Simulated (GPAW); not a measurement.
# CdO (Monteponite) (Fm-3m) in GPAW: further runs

One crystal, CdO (Monteponite), is run at these levels: PBE, MS2, PBE+D3, HSE06; tasks: band structure, equation of state.

Program: GPAW 26.7.0. These are calculated values, not measurements. Logs are shortened: lines on timing, memory, paths and dates and some standing lists are left out, and cuts for length are marked. The log counts tension as positive stress, the text compression.

### Step 1. Starting point

The structure is cubic, space group Fm-3m (No. 225). Conventional cell: a = 4.699 Å, b = 4.699 Å, c = 4.699 Å, α = 90.00°, β = 90.00°, γ = 90.00°. Cd (site symmetry m-3m) has 6 O at 2.35 Å as nearest neighbours. O (site symmetry m-3m) is surrounded by 6 Cd at 2.35 Å.

### Step 2. Band structure, PBE

Contents of run.py:

```python
import spglib
from ase import Atoms
from ase.dft.bandgap import bandgap
from ase.io import read, write
from gpaw import GPAW

atoms = read('CdO.cif')
cell, positions, numbers = spglib.find_primitive(
    (atoms.cell[:], atoms.get_scaled_positions(), atoms.numbers), symprec=1e-4)
atoms = Atoms(numbers, cell=cell, scaled_positions=positions, pbc=True)

calc = GPAW(mode='lcao',
            h=0.16,
            basis='szp(dzp)',
            xc='PBE',
            kpts={'size': (8, 8, 8), 'gamma': True},
            occupations={'name': 'fermi-dirac', 'width': 0.05},
            convergence={'density': 1e-05, 'energy': 1e-05},
            maxiter=150,
            txt='gpaw.txt')
atoms.calc = calc
energy = atoms.get_potential_energy()
forces = atoms.get_forces()
calc.write('gs.gpw')
write('result.traj', atoms)
print(f'Energy: {energy:.6f} eV')
print('Forces (eV/A):')
print(forces.round(4))
print('Fermi level:', round(calc.get_fermi_level(), 4), 'eV')
print(f'Gap: {bandgap(calc)[0]:.4f} eV, direct: {bandgap(calc, direct=True)[0]:.4f} eV')

path = atoms.cell.bandpath('GXWKGLUWLK,UX', npoints=80, eps=1e-4)
bs_calc = calc.fixed_density(kpts=path, symmetry='off', txt='bands.txt')
bs = bs_calc.band_structure()
bs.write('bs.json')
print(f'Gap on the path: {bandgap(bs_calc)[0]:.4f} eV')
```

Contents of CdO.cif:

```cif
data_CdO
_cell_length_a 4.69900000
_cell_length_b 4.69900000
_cell_length_c 4.69900000
_cell_angle_alpha 90.00000000
_cell_angle_beta 90.00000000
_cell_angle_gamma 90.00000000
_space_group_name_H-M_alt 'Fm-3m'
_space_group_name_Hall '-F 4 2 3'
_space_group_IT_number 225
loop_
_space_group_symop_operation_xyz
'x,y,z'
'-x,-y,-z'
'-y,x,z'
'y,-x,-z'
'-x,-y,z'
'x,y,-z'
'y,-x,z'
'-y,x,-z'
'x,-y,-z'
'-x,y,z'
'-y,-x,-z'
'y,x,z'
'-x,y,-z'
'x,-y,z'
'y,x,-z'
'-y,-x,z'
'z,x,y'
'-z,-x,-y'
'z,-y,x'
'-z,y,-x'
'z,-x,-y'
'-z,x,y'
'z,y,-x'
'-z,-y,x'
'-z,x,-y'
'z,-x,y'
'-z,-y,-x'
'z,y,x'
'-z,-x,y'
'z,x,-y'
'-z,y,x'
'z,-y,-x'
'y,z,x'
'-y,-z,-x'
'x,z,-y'
'-x,-z,y'
'-y,z,-x'
'y,-z,x'
'-x,z,y'
'x,-z,-y'
'-y,-z,x'
'y,z,-x'
'-x,-z,-y'
'x,z,y'
'y,-z,-x'
'-y,z,x'
'x,-z,y'
'-x,z,-y'
'x,y+1/2,z+1/2'
'-x,-y+1/2,-z+1/2'
'-y,x+1/2,z+1/2'
'y,-x+1/2,-z+1/2'
[... 63 lines left out ...]
'-z+1/2,y,-x+1/2'
'z+1/2,-x,-y+1/2'
'-z+1/2,x,y+1/2'
'z+1/2,y,-x+1/2'
'-z+1/2,-y,x+1/2'
'-z+1/2,x,-y+1/2'
'z+1/2,-x,y+1/2'
'-z+1/2,-y,-x+1/2'
'z+1/2,y,x+1/2'
'-z+1/2,-x,y+1/2'
'z+1/2,x,-y+1/2'
'-z+1/2,y,x+1/2'
'z+1/2,-y,-x+1/2'
'y+1/2,z,x+1/2'
'-y+1/2,-z,-x+1/2'
'x+1/2,z,-y+1/2'
'-x+1/2,-z,y+1/2'
'-y+1/2,z,-x+1/2'
'y+1/2,-z,x+1/2'
'-x+1/2,z,y+1/2'
'x+1/2,-z,-y+1/2'
'-y+1/2,-z,x+1/2'
'y+1/2,z,-x+1/2'
'-x+1/2,-z,-y+1/2'
'x+1/2,z,y+1/2'
'y+1/2,-z,-x+1/2'
'-y+1/2,z,x+1/2'
'x+1/2,-z,y+1/2'
'-x+1/2,z,-y+1/2'
'x+1/2,y+1/2,z'
'-x+1/2,-y+1/2,-z'
'-y+1/2,x+1/2,z'
'y+1/2,-x+1/2,-z'
'-x+1/2,-y+1/2,z'
'x+1/2,y+1/2,-z'
'y+1/2,-x+1/2,z'
'-y+1/2,x+1/2,-z'
'x+1/2,-y+1/2,-z'
'-x+1/2,y+1/2,z'
'-y+1/2,-x+1/2,-z'
'y+1/2,x+1/2,z'
'-x+1/2,y+1/2,-z'
'x+1/2,-y+1/2,z'
'y+1/2,x+1/2,-z'
'-y+1/2,-x+1/2,z'
'z+1/2,x+1/2,y'
'-z+1/2,-x+1/2,-y'
'z+1/2,-y+1/2,x'
'-z+1/2,y+1/2,-x'
'z+1/2,-x+1/2,-y'
'-z+1/2,x+1/2,y'
'z+1/2,y+1/2,-x'
'-z+1/2,-y+1/2,x'
'-z+1/2,x+1/2,-y'
'z+1/2,-x+1/2,y'
'-z+1/2,-y+1/2,-x'
'z+1/2,y+1/2,x'
'-z+1/2,-x+1/2,y'
'z+1/2,x+1/2,-y'
'-z+1/2,y+1/2,x'
'z+1/2,-y+1/2,-x'
'y+1/2,z+1/2,x'
'-y+1/2,-z+1/2,-x'
'x+1/2,z+1/2,-y'
'-x+1/2,-z+1/2,y'
'-y+1/2,z+1/2,-x'
'y+1/2,-z+1/2,x'
'-x+1/2,z+1/2,y'
'x+1/2,-z+1/2,-y'
'-y+1/2,-z+1/2,x'
'y+1/2,z+1/2,-x'
'-x+1/2,-z+1/2,-y'
'x+1/2,z+1/2,y'
'y+1/2,-z+1/2,-x'
'-y+1/2,z+1/2,x'
'x+1/2,-z+1/2,y'
'-x+1/2,z+1/2,-y'
loop_
_atom_site_label
_atom_site_type_symbol
_atom_site_symmetry_multiplicity
_atom_site_Wyckoff_symbol
_atom_site_fract_x
_atom_site_fract_y
_atom_site_fract_z
_atom_site_occupancy
Cd1 Cd 4 a 0.0000000000 0.0000000000 0.0000000000 1
O1 O 4 b 0.5000000000 0.0000000000 0.0000000000 1
```

Potentials or basis: GPAW PAW data sets (gpaw-data 1.2.1), lcao:szp(dzp).

On the command line:

```sh
> OMP_NUM_THREADS=1 python run.py
```

gpaw.txt:

```text
__  _  _
 | _ |_)|_||  |
 |__||  | ||/\| - 26.7.0

Input parameters:
  mode=LCAO(),
  basis={'default': 'szp(dzp)'},
  convergence={'density': 1e-05, 'energy': 1e-05},
  h=0.16,
  kpts=MonkhorstPack(size=(8, 8, 8), gamma=True),
  maxiter=150,
  occupations=Occupations(name='fermi-dirac', width=0.05),
  xc=XC(name='PBE')

               O

       Cd

Atoms  # Å, Bohr magnetons
|   | symbol |        x |        y |        z |    initial magnetic moments |
|---|--------|----------|----------|----------|-----------------------------|
| 0 |     Cd | 0.000000 | 0.000000 | 0.000000 | ( 0.0000,  0.0000,  0.0000) |
| 1 |      O | 2.349500 | 2.349500 | 2.349500 | ( 0.0000,  0.0000,  0.0000) |

Unit cell  # Å
| periodic |        x |        y |        z |  lengths |    angles |
|----------|----------|----------|----------|----------|-----------|
|      yes | 0.000000 | 2.349500 | 2.349500 | 3.322695 | 60.000000 |
|      yes | 2.349500 | 0.000000 | 2.349500 | 3.322695 | 60.000000 |
|      yes | 2.349500 | 2.349500 | 0.000000 | 3.322695 | 60.000000 |

Number of symmetries: 48
Symmetry operations  # r_c * U_cc + t_c -> r_c
|    | kind |            matrix            |
|----|------|------------------------------|
|  0 |  σ   |  1, 0, 0,  1, 0,-1,  1,-1, 0 |
|  1 |  C2  |  1, 0, 0,  1,-1, 0,  1, 0,-1 |
|  2 |  E   |  1, 0, 0,  0, 1, 0,  0, 0, 1 |
|  3 |  σ   |  1, 0, 0,  0, 0, 1,  0, 1, 0 |
|  4 |  C4  |  1, 0,-1,  1, 0, 0,  1,-1, 0 |
|  5 |  S6  |  1, 0,-1,  1,-1, 0,  1, 0, 0 |
|  6 |  σ   |  1, 0,-1,  0, 1,-1,  0, 0,-1 |
|  7 |  C3  |  1, 0,-1,  0, 0,-1,  0, 1,-1 |
|  8 |  S6  |  1,-1, 0,  1, 0, 0,  1, 0,-1 |
|  9 |  C4  |  1,-1, 0,  1, 0,-1,  1, 0, 0 |
| 10 |  C3  |  1,-1, 0,  0,-1, 1,  0,-1, 0 |
| 11 |  σ   |  1,-1, 0,  0,-1, 0,  0,-1, 1 |
| 12 |  σ   |  0, 1, 0,  1, 0, 0,  0, 0, 1 |
| 13 |  C4  |  0, 1, 0,  0, 1,-1, -1, 1, 0 |
| 14 |  C3  |  0, 1, 0,  0, 0, 1,  1, 0, 0 |
| 15 |  S6  |  0, 1, 0, -1, 1, 0,  0, 1,-1 |
| 16 |  C2  |  0, 1,-1,  1, 0,-1,  0, 0,-1 |
[... 17 lines left out ...]
| 34 |  S4  |  0,-1, 0,  0,-1, 1,  1,-1, 0 |
| 35 |  C2  |  0,-1, 0, -1, 0, 0,  0, 0,-1 |
| 36 |  C2  | -1, 1, 0,  0, 1, 0,  0, 1,-1 |
| 37 |  S6  | -1, 1, 0,  0, 1,-1,  0, 1, 0 |
| 38 |  S4  | -1, 1, 0, -1, 0, 1, -1, 0, 0 |
| 39 |  C3  | -1, 1, 0, -1, 0, 0, -1, 0, 1 |
| 40 |  S6  | -1, 0, 1,  0, 0, 1,  0,-1, 1 |
| 41 |  C2  | -1, 0, 1,  0,-1, 1,  0, 0, 1 |
| 42 |  C3  | -1, 0, 1, -1, 1, 0, -1, 0, 0 |
| 43 |  S4  | -1, 0, 1, -1, 0, 0, -1, 1, 0 |
| 44 |  C2  | -1, 0, 0,  0, 0,-1,  0,-1, 0 |
| 45 |  i   | -1, 0, 0,  0,-1, 0,  0, 0,-1 |
| 46 |  σ   | -1, 0, 0, -1, 1, 0, -1, 0, 1 |
| 47 |  C2  | -1, 0, 0, -1, 0, 1, -1, 1, 0 |

BZ-sampling:
  Number of BZ points: 512
  Number of IBZ points: 29

  Monkhorst-Pack size: [8, 8, 8]
  Monkhorst-Pack shift: [0.0625, 0.0625, 0.0625]

K-points  # in reciprocal-cell coordinates
|     |                                coordinates |     weight |
|-----|--------------------------------------------|------------|
|   0 | (  0.00000000,   0.00000000,   0.00000000) | 0.00195312 |
|   1 | (  0.12500000,   0.12500000,   0.00000000) | 0.01171875 |
|   2 | (  0.12500000,   0.12500000,   0.12500000) | 0.01562500 |
|   3 | (  0.25000000,   0.12500000,   0.12500000) | 0.02343750 |
|   4 | (  0.25000000,   0.25000000,   0.00000000) | 0.01171875 |
|   5 | (  0.25000000,   0.25000000,   0.12500000) | 0.04687500 |
|   6 | (  0.25000000,   0.25000000,   0.25000000) | 0.01562500 |
|   7 | (  0.37500000,   0.25000000,  -0.37500000) | 0.04687500 |
|   8 | (  0.37500000,   0.25000000,   0.12500000) | 0.04687500 |
|   9 | (  0.37500000,   0.25000000,   0.25000000) | 0.04687500 |
| ... |                                            |            |
|  28 | (  0.50000000,   0.50000000,   0.50000000) | 0.00781250 |

basis functions: 21
Spin-components: 1 (collinear spins)
Bands:           13
Projectors:      11
Spin-degeneracy: 2
Datatype:        <class 'complex'>

Parallelization:
  kpt:    1
  domain: 1
  band:   1

Density:
  Valence electrons: 18.0
  Components: 1
  Grid points: [16 16 16]
  Charge: 0.0  # |e|

Potential:
  Grid points: [16 16 16]

species:
  Cd:
    name:    Cadmium
    Z:       48.0
    valence: 12
    core:    36
    charge:  0.0  # [|e|]
    compensation charges:
      type: gauss
[... 173 lines left out ...]
|   6 | (  0.25000000,   0.25000000,   0.25000000) | 0.01562500 |
|   7 | (  0.37500000,   0.25000000,  -0.37500000) | 0.04687500 |
|   8 | (  0.37500000,   0.25000000,   0.12500000) | 0.04687500 |
|   9 | (  0.37500000,   0.25000000,   0.25000000) | 0.04687500 |
| ... |                                            |            |
|  28 | (  0.50000000,   0.50000000,   0.50000000) | 0.00781250 |

basis functions: 21
Spin-components: 1 (collinear spins)
Bands:           13
Projectors:      11
Spin-degeneracy: 2
Datatype:        <class 'complex'>

Parallelization:
  kpt:    1
  domain: 1
  band:   1

Density:
  Valence electrons: 18.0
  Components: 1
  Grid points: [16 16 16]
  Charge: 0.0  # |e|

Potential:
  Grid points: [16 16 16]

species:
  Cd:
    name:    Cadmium
    Z:       48.0
    valence: 12
    core:    36
    charge:  0.0  # [|e|]
    compensation charges:
      type: gauss
      rc: 0.38  # [Å]
      lmax: 2
    cutoffs:
      filter: 2.12  # [Å]
      core: 2.62  # [Å]
    projectors
    | kind |    occ | energy [eV] | rcut [Å] |
    |------|--------|-------------|----------|
    |   5s |  2.000 |      -5.655 |    1.191 |
    |   5p |  0.000 |      -1.186 |    1.228 |
    |   4d | 10.000 |     -11.739 |    1.164 |
    |    s |        |      21.556 |    1.191 |
    |    p |        |      26.026 |    1.228 |
    |    d |        |      15.473 |    1.164 |

    LCAO basis set for Cd:
      Name: szp(dzp)
      File: <dir>
      Number of radial functions: 4
      Number of spherical harmonics: 12
        l=0, rc=8.5781 Bohr: 5s-sz confined orbital
        l=1, rc=12.6406 Bohr: 5p-sz confined orbital
        l=2, rc=4.9062 Bohr: 4d-sz confined orbital
        l=1, rc=8.5781 Bohr: p-type Gaussian polarization
      Number of RI-basis functions 0

  O:
    name:    Oxygen
    Z:       8.0
    valence: 6
    core:    2
    charge:  0.0  # [|e|]
    compensation charges:
      type: gauss
      rc: 0.21  # [Å]
      lmax: 2
    cutoffs:
      filter: 1.17  # [Å]
      core: 0.83  # [Å]
    projectors
    | kind |    occ | energy [eV] | rcut [Å] |
    |------|--------|-------------|----------|
    |   2s |  2.000 |     -23.961 |    0.688 |
    |   2p |  4.000 |      -9.029 |    0.598 |
    |    s |        |       3.251 |    0.688 |
    |    p |        |      18.182 |    0.598 |
    |    d |        |       0.000 |    0.619 |

    LCAO basis set for O:
      Name: szp(dzp)
      File: <dir>
      Number of radial functions: 3
      Number of spherical harmonics: 9
        l=0, rc=4.3438 Bohr: 2s-sz confined orbital
        l=1, rc=5.3906 Bohr: 2p-sz confined orbital
        l=2, rc=5.3906 Bohr: d-type Gaussian polarization
      Number of RI-basis functions 0

Reference energy: -154213.970638  # eV

eigensolver:
  <gpaw.new.lcao.eigensolver.LCAOEigensolver object>
density mixing:
  MSR1-Mixer
  Pratt-step length: 0.05
  Maximum mixing coefficient: 0.75
  Old densities: 10
  SVD Regularization: 0.005
  Good broyden scale: 1.0
  Trust region scale: 1.0
  Backstep threshold: 4.0
  History deletion threshold: 6.0
  Fourier metric: weight=20.0, sigma=0.015

occupation numbers:
  Fermi-Dirac:
    width: 0.0500  # eV

FastPoissonSolver using
    Stencil: 12*3+1=37 point O(h^6) finite-difference Laplacian
    FFT axes: [np.int64(0), np.int64(1), np.int64(2)]
    FST axes: []

xc functional:
  name: PBE with 2 nearest neighbor stencil
interpolation: tri-quintic # 5. degree polynomial

convergence criteria:
[... 6 lines left out ...]
|iter     | |      energy | eigst |  dens |
|---------|-|-------------|-------|-------|
|iter:   1| |   -7.751923 |      c|       |
|iter:   2| |   -7.468809 |      c| -1.04 |
|iter:   3| |   -6.729274 |      c| -1.09 |
|iter:   4| |   -6.724676 |      c| -1.74 |
|iter:   5| |   -6.723511 |      c| -1.99 |
|iter:   6| |   -6.723503 |      c| -3.62 |
|iter:   7| |   -6.723504c|      c| -4.72 |
|iter:   8| |   -6.723504c|      c| -5.39c|

Converged in 8 steps
Energy contributions relative to reference atoms: (reference = -154213.970638)

Energy contributions:
  Kinetic:          40.048423
  Coulomb:         -34.314817
  Zero:              0.459312
  External:          0.000000
  Xc:              -12.915964
  Entropy:          -0.000916
  Spinorbit:         0.000000
  ----------------------------
  Free energy:      -6.723962
  Extrapolated:     -6.723504

dipole moment: (-15.273141, -15.273141, -15.273141)  # |e|*Ang

Fermi level: 7.074
Eigenvalues  # (at kpt = [0.000, 0.000, 0.000])
| band index |      eig [eV] | occ [0-2] |
|------------|---------------|-----------|
|          0 |       -10.652 |     2.000 |
|        ... |               |           |
|          2 |         0.001 |     2.000 |
|          3 |         0.003 |     2.000 |
|          4 |         0.250 |     2.000 |
|          5 |         0.250 |     2.000 |
|          6 |         5.534 |     2.000 |
|          7 |         5.534 |     2.000 |
|          8 |         5.562 |     2.000 |
|          9 |         6.313 |     2.000 |
|         10 |        24.892 |     0.000 |
|         11 |        24.892 |     0.000 |
|         12 |        24.896 |     0.000 |

No gap
No difference between direct/indirect transitions

Forces  # eV/Ang
|       x |        y |        z |
|---------|----------|----------|
| 0.00000 | -0.00000 | -0.00000 |  # Cd   0
| 0.00000 | -0.00000 | -0.00000 |  # O    1

# Writing to gs.gpw (mode='')
```

It took 69 s on 1 thread of Arm Neoverse V2, shared host; peak memory 0.18 GiB.

The run converged, but some of its settings lie outside the range that counts as converged, so its numbers aren't taken as properties of the crystal.

What came out:

| Item | Value |
| --- | --- |
| Free energy | -6.7240 eV |
| Band gap along the path | none (metal or under the smearing width) |

Caveat: the real-space grid adds noise to forces; the basis of atomic orbitals isn't converged, which shifts pressures, moduli and gaps.

### Step 3. Band structure, MS2, spin-orbit coupling, no magnetisation

Contents of run.py:

```python
import numpy as np
from ase.dft.bandgap import bandgap
from ase.io import read, write
from ase.units import GPa
from gpaw import GPAW, PW
from gpaw.spinorbit import soc_eigenstates

atoms = read('CdO.xyz')

calc = GPAW(mode=PW(800),
            xc='MGGA_X_MS2+GGA_C_REGTPSS',
            kpts={'size': (8, 8, 8), 'gamma': True},
            occupations={'name': 'fermi-dirac', 'width': 0.05},
            nbands=18,
            convergence={'density': 1e-05, 'energy': 1e-05},
            maxiter=150,
            txt='gpaw.txt')
atoms.calc = calc
energy = atoms.get_potential_energy()
forces = atoms.get_forces()
stress = atoms.get_stress()
calc.write('gs.gpw')
write('result.traj', atoms)
print(f'Energy: {energy:.6f} eV')
print('Forces (eV/A):')
print(forces.round(4))
print('Stress (GPa):', (stress / GPa).round(3))
print('Fermi level:', round(calc.get_fermi_level(), 4), 'eV')
print(f'Gap: {bandgap(calc)[0]:.4f} eV, direct: {bandgap(calc, direct=True)[0]:.4f} eV')

path = atoms.cell.bandpath('GXWKGLUWLK,UX', npoints=60, eps=1e-4)
bs_calc = calc.fixed_density(kpts=path, symmetry='off', nbands=27,
                             convergence={'bands': 'CBM+6.0', 'eigenstates': 1e-6}, txt='bands.txt')
bs = bs_calc.band_structure()
bs.write('bs.json')
print(f'Gap on the path: {bandgap(bs_calc)[0]:.4f} eV')

soc = soc_eigenstates(bs_calc, theta=54.7, phi=45, ignore_xc_potential=True)
np.savetxt('soc_bands.dat', soc.eigenvalues(), fmt='%.4f')
mesh = soc_eigenstates('gs.gpw', theta=54.7, phi=45, ignore_xc_potential=True)
np.savetxt('soc_mesh.dat', mesh.eigenvalues(), fmt='%.4f')
print('Fermi level with spin-orbit coupling:', round(mesh.fermi_level, 4), 'eV')
```

Contents of CdO.xyz:

```xyz
2
Lattice="0.0000000000 2.3495000000 2.3495000000 2.3495000000 0.0000000000 2.3495000000 2.3495000000 2.3495000000 0.0000000000" Properties=species:S:1:pos:R:3 pbc="T T T"
Cd     0.0000000000      0.0000000000      0.0000000000
O      2.3495000000      2.3495000000      2.3495000000
```

Potentials or basis: GPAW PAW data sets (gpaw-data 1.2.1), pw.

On the command line:

```sh
> OMP_NUM_THREADS=1 python run.py
```

Wall time 96 s (1 thread of Arm Neoverse V2, shared host); peak memory 0.37 GiB.

It converged, with:

```yaml
Free_energy: -5.0874 eV
Pressure: -0.2 GPa
Band_gap_along_the_path: none (metal or under the smearing width)
```

Levels at the corners of the path, in eV from the Fermi level:
```tsv
point	band 15	band 16	band 17	band 18	band 19	band 20
Γ	-1.56	-1.56	-1.56	-1.56	-0.52	-0.52
X	-2.59	-2.59	-2.51	-2.51	4.14	4.14
W	-3.18	-3.18	-1.99	-1.99	6.27	6.27
K	-3.03	-3.03	-1.44	-1.44	5.67	5.67
Γ	-1.56	-1.56	-1.56	-1.56	-0.52	-0.52
L	-0.16	-0.16	-0.12	-0.12	4.32	4.32
U	-3.03	-3.03	-1.44	-1.44	5.67	5.67
W	-3.18	-3.18	-1.99	-1.99	6.27	6.27
L	-0.16	-0.16	-0.12	-0.12	4.32	4.32
K	-3.03	-3.03	-1.44	-1.44	5.67	5.67
U	-3.03	-3.03	-1.44	-1.44	5.67	5.67
X	-2.59	-2.59	-2.51	-2.51	4.14	4.14
```

Caveat: spin-orbit coupling was added after a scalar SCF, so levels and gaps hold it while energy, forces, pressure and moments don't; this program's spin-orbit splittings come out too wide for heavy elements; the PAW data sets were made with another functional, which shifts forces and pressure a little; this crystal is a semiconductor, whose small gap the functional closes, so the metal is an error of the method.

(Part 1 of 3 ends here.)
